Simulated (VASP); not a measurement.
La2Bi2S4OF:

```
La Bi S O F
1.0
     4.10958    0.00000    0.00000
     0.00000    4.10958    0.00000
     0.00000    0.00000   13.15014
La Bi S O F
2 2 4 1 1
Direct
  0.50000 0.00000 0.10603
  0.00000 0.50000 0.89397
  0.50000 0.00000 0.61649
  0.00000 0.50000 0.38351
  0.50000 0.00000 0.37811
  0.00000 0.50000 0.62189
  0.50000 0.00000 0.81665
  0.00000 0.50000 0.18335
  0.50000 0.50000 0.00000
  0.00000 0.00000 0.00000
```

The cell comes from a database or a generator and needn't be the stable form of this composition.

* Program: VASP 6.6.1
* Task: relaxation of cell and atoms
* Functional: LDA
* Potentials or basis: VASP PAW LDA potentials, release 64 (La, Bi_d, S, O, F)
* Cutoff: 600 eV
* k mesh: 8 × 8 × 2
* Occupations: gaussian, width 0.03 eV
* Spin: no spin polarisation

At the start: pressure -5.4 GPa; volume 22.21 Å³/atom.

Problem. Where does the relaxation end?

Solution. Over 15 steps the energy falls by 24.6 meV/atom and the volume is 20.83 Å³/atom (-6.2 %); space group P-4m2 (No. 115, to 0.05 Å).

Step by step:
| step | energy change (eV) | largest force (eV/Å) | pressure (GPa) | volume (Å³) |
| --- | --- | --- | --- | --- |
| 1 | 0.0000 | 0.3749 | -5.37 | 222.09 |
| 2 | -0.0680 | 0.7996 | 5.46 | 199.02 |
| 3 | -0.2396 | 0.2129 | -0.10 | 209.09 |
| 4 | -0.2396 | 0.2268 | 0.02 | 208.83 |
| 5 | -0.2438 | 0.0812 | 0.07 | 208.42 |
| 6 | -0.2439 | 0.0627 | 0.06 | 208.36 |
| 7 | -0.2449 | 0.0405 | -0.07 | 208.54 |
| 8 | -0.2450 | 0.0316 | -0.15 | 208.62 |
| 9 | -0.2454 | 0.0467 | 0.06 | 208.11 |
| 10 | -0.2454 | 0.0492 | 0.06 | 208.15 |
| 11 | -0.2457 | 0.0208 | 0.05 | 208.09 |
| 12 | -0.2458 | 0.0197 | 0.06 | 208.02 |
| 13 | -0.2459 | 0.0123 | -0.06 | 208.31 |
| 14 | -0.2459 | 0.0129 | -0.06 | 208.27 |
| 15 | -0.2460 | 0.0090 | -0.02 | 208.27 |

Final structure:
```
CELL_PARAMETERS angstrom
4.01524 0.00000 0.00000
0.00000 4.01524 0.00000
0.00000 0.00000 12.91843
ATOMIC_POSITIONS crystal
La 0.50000 0.00000 0.10664
La 0.00000 0.50000 0.89336
Bi 0.50000 0.00000 0.61533
Bi 0.00000 0.50000 0.38467
S 0.50000 0.00000 0.37904
S 0.00000 0.50000 0.62096
S 0.50000 0.00000 0.81596
S 0.00000 0.50000 0.18404
O 0.50000 0.50000 0.00000
F 0.00000 0.00000 0.00000
```

Caveat: an odd number of electrons without spin polarisation forces a metal; a magnetic or distorted state may lie lower.

Cost: the LDA cell relaxation behind this (10 atoms in its input) took 17 min of wall time on 4 MPI ranks of Intel Xeon 6975P-C (Granite Rapids). The command was `mpirun -np 4 vasp_std > vasp.out`. The host was shared with other jobs, which can slow a run.
